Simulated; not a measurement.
All numbers below come from an electronic-structure code, DFT PBE, scalar-relativistic, plane waves, PAW. Settings: cutoff 420 eV, Γ-centred meshes spaced at most about 0.3 Å⁻¹, and about 0.25 Å⁻¹ or finer for metals (2π included), Gaussian smearing. No spin polarisation.

Each guess is relaxed in cell and atoms at zero pressure, on a coarse mesh first where it starts far from rest and then on a converged one. The steps can't lower the symmetry of the start, but it can rise. Energies are static (0 K, no zero-point motion).

This guess for TiGe₂ isn't its lowest structure:

Space group P4/mmm (No. 123). a = 2.854 Å, b = 2.854 Å, c = 5.916 Å, α = 90.00°, β = 90.00°, γ = 90.00°
```csv
atom,site,symmetry,x,y,z
Ti,1a,4/mmm,0.0000,0.0000,0.0000
Ge,2h,4mm,0.5000,0.5000,0.2843
```

**Question.** Where does the relaxation end?

**Answer.** P4/mmm at 16.1 Å³/atom → P4/mmm at 17.3 Å³/atom. Conventional cell: a = 2.899 Å, c = 6.170 Å. Ti has 8 Ge at 2.75 Å and 4 Ti at 2.90 Å; around Ge lie 1 Ge at 2.51 Å, 4 Ti at 2.75 Å and 4 Ge at 2.90 Å.

```
Ti Ge
1.0
     2.89919    0.00000    0.00000
     0.00000    2.89919    0.00000
     0.00000    0.00000    6.16963
Ti Ge
1 2
Direct
  0.00000 0.00000 0.00000
  0.50000 0.50000 0.29698
  0.50000 0.50000 0.70302
```

**Question.** Compare it with the lowest TiGe₂ structure at this level.

**Answer.** It lies 109 meV/atom above the lowest of the 12 forms computed, a structure that the Crystallography Open Database (COD) lists. Space group Fddd (No. 70), orthorhombic, a = 5.071 Å, b = 8.661 Å, c = 8.828 Å. Around Ti lie 4 Ge at 2.64 Å, 6 Ge at 2.87–2.93 Å and 4 Ti at 3.34 Å; Ge has 2 Ti at 2.64 Å, 2 Ge at 2.66 Å, 3 Ti at 2.87–2.93 Å, 3 Ge at 2.90–2.92 Å and 4 Ge at 3.34 Å. That form has 16.2 Å³/atom and no gap on its mesh, nor has the guess's end. Counting Ge atoms around Ti (those within 1.25 times the shortest such distance or 1.15 times the sum of covalent radii), the guess's end has Ti 8 and the lowest form has Ti 10. The guess's end holds Ge–Ge pairs (shortest 2.51 Å); in the lowest form the shortest Ge–Ge distance is 2.66 Å, near bonding range too. Shaken at random and relaxed again, the guess's end came back.

Some structure types and database cells were kept out of the candidates from the start, so a known form may be missing.
